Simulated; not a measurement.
## Mg: energy above lowest point and pressure against volume scale

Results calculated with an electronic-structure code, not measured. Free energy against uniform scaling of the volume at fixed shape and fractions; periodic cell, basis, potentials, k mesh and filling as listed.

The cell before it is scaled or strained (space group Fm-3m, No. 225):
```
cell vectors (Å)
   0.0000     2.2443     2.2443
   2.2443     0.0000     2.2443
   2.2443     2.2443     0.0000
atoms (fractions of the cell vectors)
Mg  0.00000  0.00000  0.00000
```

Settings of every row: functional PBE; dispersion none; potentials PAW; wave cutoff 500 eV; density cutoff 2000 eV; k mesh 9x9x9; k shift 0x0x0; occupations cold; smearing width 0.05 eV; spin none.

Limits: coarse k mesh, up to 40 meV an atom off; the cell comes from a prototype or a list of computed structures and needn't be the stable phase.

```csv
row,volume scale,V (Å³/atom),energy above lowest point (meV/atom),pressure (GPa)
1,0.9,20.348,45.4,5.78
2,0.925,20.913,?,?
3,0.95,21.478,14.7,3.02
4,0.975,22.043,6.2,1.87
5,1,22.609,1.4,0.85
6,1.025,23.174,0,-0.05
7,1.05,23.739,1.6,-0.85
8,1.075,24.304,5.9,-1.56
9,1.1,24.869,12.6,-2.2
```

Question: what energy above lowest point and pressure should row 2 give?

Worked fit of energy above lowest point. Take u = (V_r/V)^(2/3) − 1 with V_r = 22.892 Å³ an atom, which is twice the finite (Eulerian) strain; such expansions in the strain, on which the Birch-Murnaghan equation of state is built, carry the rest volume and the bulk modulus. The shown rows have u = 0.0817, 0.04342, 0.02552, 0.00833, -0.00813, -0.02393, -0.03912, -0.05373. Least squares give energy above lowest point = 0.31 + 81.6 × u + 5759 × u² meV/atom; a straight line predicts inner rows, each left out in turn, worse (root mean square 8.8 against 0.048 meV/atom). The rows lie off it by 0.0, 0.0, 0.1, 0.0, 0.0, -0.1, 0.0, 0.0. Its lowest point lies at u = -0.0071, or V = 23.14 Å³ an atom, and the curvature there gives the bulk modulus at fixed shape and fractions, B = (4/9)(1 + u)² E″(u)/V = 34.9 GPa. The withheld row has u = 0.06213, so the fit gives 0.31 + 81.6 × (0.06213) + 5759 × (0.06213)² = 27.6 meV/atom.

The calculation gave 27.6 meV/atom. The fit meets it to the printed digit.

Worked fit of pressure. Take u = (V_r/V)^(2/3) − 1 with V_r = 22.892 Å³ an atom, which is twice the finite (Eulerian) strain; such expansions in the strain, on which the Birch-Murnaghan equation of state is built, carry the rest volume and the bulk modulus. The shown rows have u = 0.0817, 0.04342, 0.02552, 0.00833, -0.00813, -0.02393, -0.03912, -0.05373. Least squares give pressure = 0.387 + 54.76 × u + 129.3 × u² + 103 × u³ GPa; a parabola predicts inner rows, each left out in turn, worse (root mean square 0.008 against 0.0035 GPa). All shown rows lie on it to the printed digit. The pressure vanishes at u = -0.0072, or V = 23.14 Å³ an atom, and there the bulk modulus at fixed shape and fractions is B = −V dP/dV = (2/3)(1 + u) dP/du = 35 GPa. The withheld row has u = 0.06213, so the fit gives 0.387 + 54.76 × (0.06213) + 129.3 × (0.06213)² + 103 × (0.06213)³ = 4.31 GPa.

The calculation gave 4.31 GPa. The fit meets it to the printed digit.

Cost: 9 timed runs behind this took 0.24 to 0.35 s of wall time each (median 0.27 s), on one thread (processor not recorded). The program was a development build.
